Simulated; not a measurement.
## Could FeCo3 exist in this structure?

Plane-wave DFT with scalar-relativistic PAW potentials. The crystal relaxes under PBE to Pm-3m with a = 3.545 Å, 11.14 Å³/atom. Collinear spin; the largest site moment is 2.63 μB. Whether it is the stable form of this composition wasn't checked.

```cif
data_structure
_symmetry_space_group_name_H-M 'Pm-3m'
_symmetry_Int_Tables_number 221
_cell_length_a 3.5450
_cell_length_b 3.5450
_cell_length_c 3.5450
_cell_angle_alpha 90.000
_cell_angle_beta 90.000
_cell_angle_gamma 90.000
_cell_volume 44.55
loop_
_atom_site_label
_atom_site_type_symbol
_atom_site_symmetry_multiplicity
_atom_site_Wyckoff_symbol
_atom_site_fract_x
_atom_site_fract_y
_atom_site_fract_z
_atom_site_occupancy
Fe1 Fe 1 a 0.00000 0.00000 0.00000 1
Co1 Co 3 c 0.50000 0.50000 0.00000 1
```

Test it against the elements, against displacements at the zone centre and against strain.

- Energy over the elements: 0.012 eV/atom (PBE, standard states in the same functional, gases uncorrected)
- Optical modes at Γ: all 9 real, 206 to 309 cm⁻¹ (PBEsol, no gap at this level, so no LO-TO term)
- Least eigenvalue of the elastic tensor: 108 GPa (PBEsol, smearing 0.20 eV on a cell relaxed with it; where the run has no gap this value hangs on mesh and smearing)

It fails: it lies above its elements. It is a local minimum against these distortions, so it could at most be metastable. The modes and the tensor belong to cells relaxed at their own level (10.60 Å³/atom for the tensor), not to the cell shown; modes and shear constants soften as a cell grows, so the larger cell shown may fail a test that the smaller one passes.

Only parallel moments were tried here.

Run times: 7 timed runs behind this took 3.7 s to 2.8 min of wall time each (median 45 s), on 1 to 4 threads of Intel Xeon Platinum 8488C (Sapphire Rapids) or virtual AMD Turin (Zen 5), where recorded. Of these: PBE cell relaxation (4 atoms), 63 s on one thread; PBEsol elastic-constant run (4 atoms), 2.4 min on 2 threads; PBEsol phonon run, 2.8 min on 2 threads. Each time covers all that its run computed. Some hosts were shared, and the program was a development build.
